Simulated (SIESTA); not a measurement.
Hf3Ge:

```
CELL_PARAMETERS angstrom
-2.09397 2.09397 4.63807
2.09397 -2.09397 4.63807
2.09397 2.09397 -4.63807
ATOMIC_POSITIONS crystal
Hf 0.50000 0.50000 0.00000
Hf 0.25000 0.75000 0.50000
Hf 0.75000 0.25000 0.50000
Ge 0.00000 0.00000 0.00000
```

The cell comes from a database or a generator and needn't be the stable form of this composition.

Base run:

```yaml
Program: SIESTA 5.4.2
Functional: PBEsol
Potentials_or_basis: PseudoDojo 0.4 standard (PBEsol files)
Basis: DZP (energy shift 0.003 Ry; two zetas on semicore shells)
Grid_cutoff: 800 Ry
Energy_shift: 0.003 Ry
k_mesh: 9 × 9 × 9
Occupations: fermi-dirac, width 0.05 eV
Spin: no spin polarisation
```

Its results: band gap on the k mesh none (metal or under the smearing width); pressure -3.5 GPa.

Problem. The run is repeated on the same cell with these changes: functional from PBEsol to LDA; potentials or basis from PseudoDojo 0.4 standard (PBEsol files) to PseudoDojo 0.4 standard (LDA files). What comes out?

Solution. Band gap on the k mesh none (metal or under the smearing width); pressure -8.1 GPa.

Caveats: short orbitals over semicore shells can move pressures by several GPa; the basis of atomic orbitals isn't converged, which shifts pressures, moduli and gaps.

Not every run made on this cell is shown here.

Wall time of the runs with 4 atoms in the input: PBEsol band structure, 3.3 min on one thread of Intel Xeon 6975P-C (Granite Rapids); LDA band structure, 3.4 min on one thread of Arm Neoverse V2. Launch command: `siesta < Hf3Ge.fdf > Hf3Ge.out 2>&1`. This isn't a like-for-like benchmark. The hosts were shared, so the times are rough.
